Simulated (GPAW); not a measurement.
TlI:

```
Tl I
1.0
     4.19800    0.00000    0.00000
     0.00000    4.19800    0.00000
     0.00000    0.00000    4.19800
Tl I
1 1
Direct
  0.00000 0.00000 0.00000
  0.50000 0.50000 0.50000
```

Base run:

* Program: GPAW 26.7.0
* Functional: LDA
* Potentials or basis: the program's PAW data sets (release 1.2.1) made for this functional
* Cutoff: 600 eV
* Basis: pw
* k mesh: 6 × 6 × 6
* Occupations: fermi-dirac, width 0.05 eV
* Spin: no spin polarisation

Its results: band gap on the k mesh 1.44 eV, indirect (least direct gap 1.78 eV); pressure -2.2 GPa.

**Question.** The run is repeated on the same cell with these changes: functional from LDA to PBEsol; potentials or basis from the program's PAW data sets (release 1.2.1) made for this functional to PAW data sets generated in the run's folder for this functional. What comes out?

**Answer.** Band gap on the k mesh 1.49 eV, indirect (least direct gap 1.82 eV); pressure -0.9 GPa.

Caveats: spin-orbit coupling is left out, which as a rule narrows the gap of such compounds by several tenths of an eV.

Wall times with 2 atoms in the input: LDA band structure, 2 min; PBEsol band structure, 2.6 min. They ran on one thread of Intel Xeon at 2.5 GHz (Skylake/Cascade Lake). The times give a sense of scale, and aren't a controlled comparison. The hosts were shared with other jobs.
